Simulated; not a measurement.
**What DFT gives for Cs2NaInF6**

```
Cs In Na F
1.0
     0.00000    4.44484    4.44484
     4.44484    0.00000    4.44484
     4.44484    4.44484    0.00000
Cs In Na F
2 1 1 6
Direct
  0.25000 0.25000 0.25000
  0.75000 0.75000 0.75000
  0.00000 0.00000 0.00000
  0.50000 0.50000 0.50000
  0.77100 0.22900 0.22900
  0.22900 0.77100 0.22900
  0.22900 0.77100 0.77100
  0.77100 0.22900 0.77100
  0.22900 0.22900 0.77100
  0.77100 0.77100 0.22900
```

Single point with PBE, no spin polarisation. Cutoff 420 eV, PAW datasets, 5×5×5 Γ-centred k mesh, fermi-dirac filling (width 0.1 eV).

- Formation energy: -2.70 eV an atom against the elements' usual phases (free molecules for gases, crystals otherwise, with no correction for O₂ or N₂), so it is bound against them; other compounds may still compete. Relaxing would lower it.
- Forces: The largest is on F5 (and as large on other atoms): 1.28 eV/Å, components (1.28, 0.00, 0.00). It makes 180° with the line to a nearest neighbour, In3 at 2.04 Å, pointing away from it.
- Band edges: Within 0.7 eV of the edges, the states project mainly on F p (94 %) below the gap and on Cs s (41 %), In s (21 %) and F s (14 %) above it.
- Electronic structure: The gap is 6.04 eV, indirect (the least direct gap found is 6.05 eV).

Origin: a database entry at a rescaled volume.

The run behind this (10 atoms in its input) needed 51 s (wall time) on one thread (processor not recorded). The program was a development build.
